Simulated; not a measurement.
Wanted: the native input for a run.

* Task: relaxation of cell and atoms
* Functional: PBEsol
* Potentials or basis: all-electron LAPW, scalar-relativistic
* Basis error allowed: 0.001 eV/atom
* k mesh: 10 × 10 × 6
* Occupations: fermi-dirac, width 0.05 eV
* Spin: no spin polarisation
* Target pressure: 10 GPa

TiAu:

```
Au Ti
1.0
     2.98648    0.00000    0.00000
    -1.49324    2.58636    0.00000
     0.00000    0.00000    4.55402
Au Ti
1 1
Direct
  0.33333 0.66667 0.50000
  0.00000 0.00000 0.00000
```

Measurements of this composition are mostly on another form, of space group No. 51.

One way to write it, as run:

input.yaml

```yaml
crystal:
  lattice:
    - [2.9864759274, 0.0, 0.0]
    - [-1.4932379637, 2.5863640209, 0.0]
    - [0.0, 0.0, 4.554018]
  atoms:
    - { symbol: Au, position: [0.3333333333, 0.6666666667, 0.5] }
    - { symbol: Ti, position: [0.0, 0.0, 0.0] }
kpoints:
  mp_grid: { grid: [10, 10, 6] }
scf:
  occupations: { method: fermi_dirac, width: 0.05 }
hamiltonian:
  xc: pbesol
  pseudopotentials: { kind: all_electron, lapw: { basis_error: 0.001 } }
output:
  forces: true
  stress: true
relax:
  f_tol: 0.005
  max_steps: 60
  cell: { p_target: 10 }
```

Potentials or basis: all-electron LAPW, scalar-relativistic.

Command:

```console
$ dft run input.yaml --threads 1 --pin off --max-ram 3072MiB --backend cpu --events-out ev --progress --plain --runs-dir out
```

Results of the run:

```json
{
 "Relaxed volume": "15.54 Å³/atom",
 "Relaxed cell": "a = 2.811 Å, b = 2.811 Å, c = 4.543 Å, α = 90.00°, β = 90.00°, γ = 120.00°",
 "Space group after relaxing (to 0.05 Å)": "P-6m2 (No. 187)",
 "Energy change on relaxing (the enthalpy is what falls)": "+2.5 meV/atom",
 "Ionic steps": "8",
 "Pressure after relaxing": "10.0 GPa"
}
```

It took 4.9 min on 1 thread of Intel(R) Xeon(R) Processor @ 2.50GHz (Skylake/Cascade Lake), on a shared host, peak memory 0.4 GiB.
